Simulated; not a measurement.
## HfGeTe$_{4}$ single point

The input, for the program (plane waves, PAW):

```yaml
crystal:
  lattice:
    - [3.970597, 0.0, 0.0]
    - [1.985299, -7.958616, 0.0]
    - [0.0, 0.0, -10.948497]
  atoms:
    - { symbol: Hf, position: [0.65202, 0.69596, 0.7718] }
    - { symbol: Hf, position: [0.34798, 0.30404, 0.2718] }
    - { symbol: Ge, position: [0.22772, 0.54456, 0.46122] }
    - { symbol: Ge, position: [0.77228, 0.45544, 0.96122] }
    - { symbol: Te, position: [0.01673, 0.96654, 0.74311] }
    - { symbol: Te, position: [0.98327, 0.03346, 0.24311] }
    - { symbol: Te, position: [0.10126, 0.79748, 0.96034] }
    - { symbol: Te, position: [0.89874, 0.20252, 0.46034] }
    - { symbol: Te, position: [0.27773, 0.44454, 0.69586] }
    - { symbol: Te, position: [0.72227, 0.55546, 0.19586] }
    - { symbol: Te, position: [0.38127, 0.23746, 0.99983] }
    - { symbol: Te, position: [0.61873, 0.76254, 0.49983] }
  symmetry: { tolerance: 0.0003 }
kpoints:
  mp_grid: { grid: [9, 9, 3], shift: [0, 0, 0] }
  band_path:
    path:
      - [0.0, 0.0, 0.0]
      - [0.0, 0.5, 0.0]
      - [0.46888667, 0.73444333, 0.0]
      - [0.53111333, 0.26555667, 0.0]
      - [0.0, 0.0, 0.0]
      - [0.0, 0.0, 0.5]
      - [0.53111333, 0.26555667, 0.5]
      - [0.46888667, 0.73444333, 0.5]
      - [0.0, 0.5, 0.5]
      - [0.0, 0.5, 0.0]
      - [0.0, 0.0, 0.0]
    npoints: 6
magnetization:
  spin_polarized: false
scf:
  occupations: { method: fermi_dirac }
  lower_state_search: "off"
  max_iter: 200
hamiltonian:
  pseudopotentials: { kind: paw }
  xc: pbe
basis:
  ecutwfc: 420
  fft_grid_basis: typed
output:
  forces: true
  stress: true
  eigenvalues: true
  bader: true
  populations: true
  elf: true
  write_potential: true
  volumetric_format: npy
  dos:
    e_range: [-12, 8]
    de: 0.05
    projected: { site_lists: { Ge: [Ge], Hf: [Hf], Te: [Te] } }
checkpoint:
  read: saved_state
```

The saved state is an earlier solution for the same cell, perhaps on another mesh. 

Output (shortened):

```
SCF iter   1: F=—  Δρ=7.39e-4  dr2=2.85e-3
SCF iter   2: F=—  Δρ=3.92e-4  dr2=5.20e-4
SCF iter   3: F=—  Δρ=1.22e-4  dr2=6.30e-5
SCF iter   4: F=—  Δρ=6.39e-5  dr2=2.39e-5
SCF iter   5: F=—  Δρ=2.31e-5  dr2=1.63e-6
SCF iter   6: F=—  Δρ=8.26e-6  dr2=2.86e-7
SCF iter   7: F=-95877.7081 eV  Δρ=2.38e-6  dr2=2.42e-8
Free energy (F): -95877.7081 eV
Harris-Foulkes:  -95877.7081 eV  (|F-HF|=1.78e-8)
Internal energy: -95877.6902 eV  (E = F + TS)
E sigma→0 (E₀):  -95877.6992 eV
Entropy (-TS):   -0.0178 eV (-1.487 meV/atom)
Fermi energy:    10.7878 eV
--- Forces (eV/Å), atoms counted from 1 ---
  atom   1  Hf     0.0000     0.0041    -0.0109
  atom   2  Hf     0.0000    -0.0041    -0.0109
  atom   3  Ge     0.0000     0.1609     0.2316
  atom   4  Ge     0.0000    -0.1609     0.2316
  atom   5  Te     0.0000    -0.2295     0.3020
  atom   6  Te     0.0000     0.2295     0.3020
  atom   7  Te     0.0000     0.1208    -0.3413
  atom   8  Te     0.0000    -0.1208    -0.3413
  atom   9  Te     0.0000     0.1644    -0.1875
  atom  10  Te     0.0000    -0.1644    -0.1875
  atom  11  Te     0.0000     0.2534     0.0061
  atom  12  Te     0.0000    -0.2534     0.0061
--- Stress (GPa, compression-positive) ---
        2.4809       0.0000       0.0000
        0.0000       2.7322       0.0000
        0.0000       0.0000       2.9668
  P = ⅓ Tr σ = 2.7266 GPa (27.266 kbar)
--- Löwdin populations: 12 sites ---
  site symbol       q [e]
     0     Hf     25.7198
     1     Hf     25.7198
     2     Ge     14.0935
     3     Ge     14.0935
     4     Te     15.9514
     5     Te     15.9514
     6     Te     15.9198
     7     Te     15.9198
     8     Te     16.0699
     9     Te     16.0699
    10     Te     15.9538
    11     Te     15.9538
  spilling = 0.0028 (of n_electrons = 208.0000)
--- Bader charges: 12 sites ---
  site symbol  charge [e]  shift [e]
     0     Hf      1.5982     0.0002
     1     Hf      1.5982     0.0002
     2     Ge      0.1969     0.0009
     3     Ge      0.1969     0.0009
     4     Te     -0.3663     0.0001
     5     Te     -0.3663     0.0001
     6     Te     -0.3773     0.0000
     7     Te     -0.3773     0.0000
     8     Te     -0.6433     0.0004
     9     Te     -0.6433     0.0004
    10     Te     -0.4083     0.0007
    11     Te     -0.4083     0.0007
```

Origin: a database entry at a rescaled volume.

Run time: the run behind this (12 atoms in its input) needed 5.2 min (wall time) on one thread (processor not recorded). The program was a development build.
